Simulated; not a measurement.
Here is a calculation.

The input input.yaml:

```yaml
crystal:
  lattice:
    - [4.6967320623, 0.0, 0.0]
    - [0.0, 4.27080391, 0.0]
    - [-2.0292980619, 0.0, 8.7693030101]
  atoms:
    - { symbol: Sb, position: [0.9500104, 0.75, 0.38302829] }
    - { symbol: Sb, position: [0.0499896, 0.25, 0.61697171] }
    - { symbol: Sb, position: [0.19960833, 0.75, 0.98052686] }
    - { symbol: Sb, position: [0.80039167, 0.25, 0.01947314] }
    - { symbol: Ca, position: [0.59071235, 0.75, 0.71221754] }
    - { symbol: Ca, position: [0.40928765, 0.25, 0.28778246] }
hamiltonian:
  xc: r2scan
  pseudopotentials: { kind: paw }
kpoints:
  mp_grid: { grid: [6, 6, 3] }
  band_path:
    path:
      - [[0.0, 0.0, 0.0], [0.0, 0.0, 0.5], [-0.4648051293, 0.0, 0.7008264758], [-0.5, 0.0, 0.5], [-0.5, 0.5, 0.5], [-0.5351948707, 0.5, 0.2991735242], [-0.5, 0.5, 0.0], [-0.5, 0.0, 0.0], [-0.5351948707, 0.0, 0.2991735242]]
      - [[-0.4648051293, 0.5, 0.7008264758], [0.0, 0.5, 0.5], [0.0, 0.5, 0.0]]
      - [[0.0, 0.0, 0.5], [0.0, 0.5, 0.5]]
    npoints: 14
scf:
  occupations: { method: fermi_dirac, width: 0.05 }
  n_extra_bands: 15
output:
  forces: true
  stress: true
  eigenvalues: true
  fatbands: false
```

Potentials or basis: built-in PAW.

Command:

```sh
$ dft run input.yaml --threads 2 --pin off --max-ram 5632MiB --backend cpu --events-out ev --progress --plain --runs-dir out
```

Q: What does it give for the pressure?

A: -0.3 GPa.

Q: Estimate the band gap on the k mesh.

A: None (metal or under the smearing width).

Q: What does it give for the largest force?

A: 0.103 eV/Å.

Stress tensor (GPa, compression positive):
```
-0.16  0.00 -0.09
 0.00 -0.41  0.00
-0.09  0.00 -0.25
```

Caveat: spin-orbit coupling is left out, which moves the levels of the heavy elements; the PAW data sets come from PBE, with cores solved anew for the run's functional, which leaves a small shift of forces and pressure.

Time and hardware: the r2SCAN band structure behind this (6 atoms in its input) took 40 s on 2 threads of AMD EPYC 7R43 (Zen 3), with a peak memory of 1.3 GiB. The host was shared with other jobs. The program was a development build.
